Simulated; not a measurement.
**Li3BrO: structure and electronic properties**

This session takes Li3BrO and sets out to find the equilibrium cell, see whether it has a gap, which orbitals make up the states near it and how charge is shared, get the carriers' masses and compare with the cell as listed.

Method: DFT PBE, scalar-relativistic, plane waves, PAW.

### Step 1. The starting structure

Symmetry: Pm-3m, No. 221, cubic system. The conventional cell has a = 4.056 Å, b = 4.056 Å, c = 4.056 Å, α = 90.00°, β = 90.00°, γ = 90.00°. Li (site symmetry 4/mmm) is surrounded by 2 O at 2.03 Å and 8 Li at 2.87 Å and 4 Br at 2.87 Å. Around Br (site symmetry m-3m) lie 12 Li at 2.87 Å. Around O (site symmetry m-3m) lie 6 Li at 2.03 Å.

Structure file:

```cif
data_structure
_symmetry_space_group_name_H-M 'Pm-3m'
_symmetry_Int_Tables_number 221
_cell_length_a 4.0560
_cell_length_b 4.0560
_cell_length_c 4.0560
_cell_angle_alpha 90.000
_cell_angle_beta 90.000
_cell_angle_gamma 90.000
_cell_volume 66.73
loop_
_atom_site_label
_atom_site_type_symbol
_atom_site_symmetry_multiplicity
_atom_site_Wyckoff_symbol
_atom_site_fract_x
_atom_site_fract_y
_atom_site_fract_z
_atom_site_occupancy
Li1 Li 3 d 0.50000 0.00000 0.00000 1
Br1 Br 1 b 0.50000 0.50000 0.50000 1
O1 O 1 a 0.00000 0.00000 0.00000 1
```

The structure comes from the Crystallography Open Database.

### Step 2. Quick check of gap, pressure and forces

input.yaml reads:

```yaml
crystal:
  lattice:
    - [4.056, 0.0, 0.0]
    - [0.0, 4.056, 0.0]
    - [0.0, 0.0, 4.056]
  atoms:
    - { symbol: Li, position: [0.5, 0.0, 0.0] }
    - { symbol: Li, position: [0.0, 0.5, 0.0] }
    - { symbol: Li, position: [0.0, 0.0, 0.5] }
    - { symbol: Br, position: [0.5, 0.5, 0.5] }
    - { symbol: O, position: [0.0, 0.0, 0.0] }
basis:
  ecutwfc: 420
kpoints:
  mp_grid: { grid: [4, 4, 4] }
hamiltonian:
  xc: pbe
scf:
  occupations: { method: gaussian, width: 0.1 }
output:
  forces: true
  stress: true
  eigenvalues: true
```

Run with:

```console
$ dft run input.yaml --threads 1 --pin off --max-ram 2560MiB --backend cpu --events-out ev --progress --plain --runs-dir out
```

Log, cut to the lines that bear on the results:

```text
Warning: RAYON_NUM_THREADS=1 ignored (pool sized by the plan → 1); use --threads N
[...]
Pseudopotentials: kind: paw
Pseudopotential: Li, paw, valence charge 3, recommended cutoff 420 eV (normal), Li.paw
Pseudopotential: Br, paw, valence charge 7, recommended cutoff 420 eV (normal), Br.paw
Pseudopotential: O, paw, valence charge 6, recommended cutoff 420 eV (normal), O.paw
Functional definition: PBE
[...]
Crystal: 5 atoms, lattice volume = 66.726 Å³
Basis set: ecut = 420 eV, 1309 PW (Γ), exchange–correlation on 60×60×60 points (8 copies of the dense FFT grid, shifted against one another)
Bands: 16, of which v1, the nominal top of the filled ones, is band 11 counted from 1 (10 counted from 0)
Symmetry: 48 space group operations
[...]
E sigma→0 (E₀):  -3970.664020 eV
Fermi energy:    5.270356 eV
[...]
--- Forces (eV/Å), atoms counted from 1 ---
  atom   1  Li     0.00000000    -0.00000000    -0.00000000
  atom   2  Li     0.00000000    -0.00000000     0.00000000
  atom   3  Li     0.00000000    -0.00000000     0.00000000
  atom   4  Br     0.00000000    -0.00000000     0.00000000
  atom   5  O     -0.00000000     0.00000000     0.00000000
[...]
--- Stress (GPa, compression-positive) ---
       -2.258156       0.000000       0.000000
       -0.000000      -2.258156       0.000000
        0.000000       0.000000      -2.258156
  P = ⅓ Tr σ = -2.2582 GPa (-22.582 kbar)
--- Band table (eV; the first three rows and the last of 10) ---
  k-point 0: bands = ["-40.7084", "-40.6662", "-40.6662", "-11.8180", "-11.0141", "0.4379", "0.4379", "0.4379", "2.8391", "2.8391", "2.8391", "7.3108", "9.3621", "9.3621", "14.2368"]
[...]
```

Run time: 1.9 s. Hardware: 1 thread of Arm Neoverse N1, shared host; peak memory 0.28 GiB.

From the probe: pressure -2.3 GPa, largest force 0.00 eV/Å, gap on this mesh 4.09 eV. By this gap the next run takes a mesh of 6×6×6 and a smearing of 0.02 eV.

(Part 1 of 3 ends here.)
